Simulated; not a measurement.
TaRu:

```
CELL_PARAMETERS angstrom
1.65412 -2.34161 0.00000
1.65412 2.34161 0.00000
0.00000 0.00000 4.16242
ATOMIC_POSITIONS crystal
Ta 0.50000 0.50000 0.50000
Ru 0.00000 0.00000 0.00000
```

The cell comes from a database or a generator and needn't be the stable form of this composition.

| Property | Result |
| --- | --- |
| Program | unnamed code |
| Task | relaxation of cell and atoms |
| Functional | PBEsol0 |
| Potentials or basis | built-in PAW |
| Cutoff | 420 eV (not typed: the program's choice for these potentials) |
| k mesh | 5 × 5 × 4 |
| Occupations | fermi-dirac, width 0.05 eV |
| Spin | no spin polarisation |

At the start: volume 16.12 Å³/atom.

Where does the relaxation end?

It ends after 5 steps and the volume is 15.43 Å³/atom (-4.3 %); space group Cmmm (No. 65, to 0.05 Å).

Step by step:
| step | energy change (eV) | largest force (eV/Å) | volume (Å³) |
| --- | --- | --- | --- |
| 1 | 0.0000 | 0.0000 | 32.24 |
| 2 | -0.0572 | 0.0000 | 31.04 |
| 3 | -0.0583 | 0.0000 | 30.85 |
| 4 | -0.0583 | 0.0000 | 30.87 |
| 5 | -0.0578 | 0.0000 | 30.87 |

Final structure:
```cif
data_structure
_symmetry_space_group_name_H-M 'P 1'
_symmetry_Int_Tables_number 1
_cell_length_a 2.8379
_cell_length_b 2.8379
_cell_length_c 4.0727
_cell_angle_alpha 90.000
_cell_angle_beta 90.000
_cell_angle_gamma 109.780
_cell_volume 30.87
loop_
_atom_site_label
_atom_site_type_symbol
_atom_site_fract_x
_atom_site_fract_y
_atom_site_fract_z
_atom_site_occupancy
Ta1 Ta 0.50000 0.50000 0.50000 1
Ru1 Ru 0.00000 0.00000 0.00000 1
```

Caveat: the k mesh is coarse (spacing up to 0.47 Å⁻¹), so the values aren't converged, least of all with exact exchange; the plane-wave basis is chosen anew once the cell has moved, so the energies of steps on either side of that aren't comparable; the PAW data sets come from PBE, with cores solved anew for the run's functional, which leaves a small shift of forces and pressure.

Time and hardware: a run of the PBEsol0 cell relaxation behind this (2 atoms in its input) needed 88 s (wall time) on 2 threads of Arm Neoverse V1, with a peak memory of 0.89 GiB. Command: `dft run input.yaml --threads 2 --pin off --max-ram 5632MiB --backend cpu --events-out ev --progress --plain --runs-dir out`. The host was shared with other jobs. The program was a development build.
